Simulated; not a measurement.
Input of a run:

File input.yaml:

```yaml
crystal:
  lattice:
    - [3.20775807, 0.0, 0.0]
    - [0.0, 3.20775807, 0.0]
    - [0.0, 0.0, 3.20775807]
  atoms:
    - { symbol: Au, position: [0.0, 0.0, 0.0] }
    - { symbol: Mn, position: [0.5, 0.5, 0.5], spin: 4.0 }
kpoints:
  mp_grid: { grid: [8, 8, 8] }
  band_path:
    path:
      - [0.0, 0.0, 0.0]
      - [0.0, 0.5, 0.0]
      - [0.5, 0.5, 0.0]
      - [0.0, 0.0, 0.0]
      - [0.5, 0.5, 0.5]
      - [0.0, 0.5, 0.0]
    npoints: 6
scf:
  occupations: { method: fermi_dirac, width: 0.05 }
hamiltonian:
  xc: lda
  pseudopotentials: { kind: all_electron, lapw: { basis_error: 0.001 } }
magnetization:
  spin_polarized: true
output:
  forces: true
  stress: true
  eigenvalues: true
```

Potentials or basis: all-electron LAPW, scalar-relativistic.

Command:

```console
$ dft run input.yaml --threads 2 --pin off --max-ram 6144MiB --backend cpu --events-out ev --progress --plain --runs-dir out
```

(1) What does it give for the site moments?

(2) What does it give for the absolute moment?

(3) Estimate the net moment.

Results:

(1) Au +0.07; Mn +3.83 μB.

(2) 4.07 μB per cell.

(3) 3.96 μB per cell.

Caveat: spin-orbit coupling is left out, which moves the levels of the heavy elements.

A run of the LDA band structure behind this (2 atoms in its input) took 19 s of wall time on 2 threads of AMD EPYC 7R13 (Zen 3), with a peak memory of 0.53 GiB. The host was shared with other jobs. The program was a development build.
